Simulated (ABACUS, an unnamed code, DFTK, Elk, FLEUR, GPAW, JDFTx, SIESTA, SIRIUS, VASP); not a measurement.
## PbF2: programs and potentials compared

```
Pb F
1.0
     0.00000    2.96366    2.96366
     2.96366    0.00000    2.96366
     2.96366    2.96366    0.00000
Pb F
1 2
Direct
  0.00000 0.00000 0.00000
  0.75000 0.75000 0.75000
  0.25000 0.25000 0.25000
```

Alike in all runs: task equation of state; functional PBEsol; k mesh 8 × 8 × 8; occupations fermi-dirac, width 0.05 eV; no spin polarisation; no spin-orbit coupling.

```json
{"program and potentials": "Elk, all-electron APW+lo, large basis", "plane-wave cutoff (eV)": "-", "notes": "-", "equilibrium volume (Å³/atom)": "17.10", "bulk modulus (GPa)": "76.0"}
{"program and potentials": "DFTK, PseudoDojo SR PBEsol 0.4.1 standard (PBEsol)", "plane-wave cutoff (eV)": "1143", "notes": "-", "equilibrium volume (Å³/atom)": "17.12", "bulk modulus (GPa)": "76.6"}
{"program and potentials": "SIRIUS, PseudoDojo 0.4.1 PBEsol standard (scalar relativistic)", "plane-wave cutoff (eV)": "1152", "notes": "-", "equilibrium volume (Å³/atom)": "17.12", "bulk modulus (GPa)": "76.5"}
{"program and potentials": "SIESTA, files PseudoDojo sr-pbesol-0.4.1-standard, DZP (energy shift 0.003 Ry; two zetas on semicore shells)", "plane-wave cutoff (eV)": "-", "notes": "atomic basis", "equilibrium volume (Å³/atom)": "17.14", "bulk modulus (GPa)": "79.0"}
{"program and potentials": "ABACUS, PseudoDojo NC SR 0.4.1 PBEsol standard, plane waves", "plane-wave cutoff (eV)": "1143", "notes": "-", "equilibrium volume (Å³/atom)": "17.11", "bulk modulus (GPa)": "76.5"}
{"program and potentials": "GPAW, PAW data sets generated for this functional", "plane-wave cutoff (eV)": "800", "notes": "-", "equilibrium volume (Å³/atom)": "17.06", "bulk modulus (GPa)": "75.4"}
{"program and potentials": "unnamed code, all-electron LAPW, scalar-relativistic", "plane-wave cutoff (eV)": "-", "notes": "-", "equilibrium volume (Å³/atom)": "17.10", "bulk modulus (GPa)": "76.3"}
{"program and potentials": "VASP, PBE PAW files F, Pb_d, 520 eV", "plane-wave cutoff (eV)": "520", "notes": "potentials made for PBE", "equilibrium volume (Å³/atom)": "17.13", "bulk modulus (GPa)": "76.3"}
{"program and potentials": "FLEUR, all-electron, FLAPW", "plane-wave cutoff (eV)": "-", "notes": "-", "equilibrium volume (Å³/atom)": "17.10", "bulk modulus (GPa)": "74.2"}
{"program and potentials": "JDFTx, PseudoDojo-SR-PBEsol-0.4.1-standard with smoothed tails", "plane-wave cutoff (eV)": "1143", "notes": "-", "equilibrium volume (Å³/atom)": "17.12", "bulk modulus (GPa)": "76.6"}
```

The equilibrium volume spans 17.06 (GPAW, PAW data sets generated for this functional) to 17.14 Å³/atom (SIESTA, files PseudoDojo sr-pbesol-0.4.1-standard, DZP (energy shift 0.003 Ry; two zetas on semicore shells)), with all-electron results at 17.10. The bulk modulus spans 74.2 (FLEUR, all-electron, FLAPW) to 79.0 GPa (SIESTA, files PseudoDojo sr-pbesol-0.4.1-standard, DZP (energy shift 0.003 Ry; two zetas on semicore shells)), with all-electron results at 74.2 to 76.3. Rows in atomic bases carry the error of their basis and grid, which can be large.

The functional is the same throughout but for its coding, so the spread measures potentials, basis and numerics; runs on potential files found faulty are left out.

Cost (inputs of 3 atoms), wall time: PBEsol equation of state in the unnamed code, 48 s on 2 threads. The hosts were shared, so the times are rough. The unnamed code was a development build.
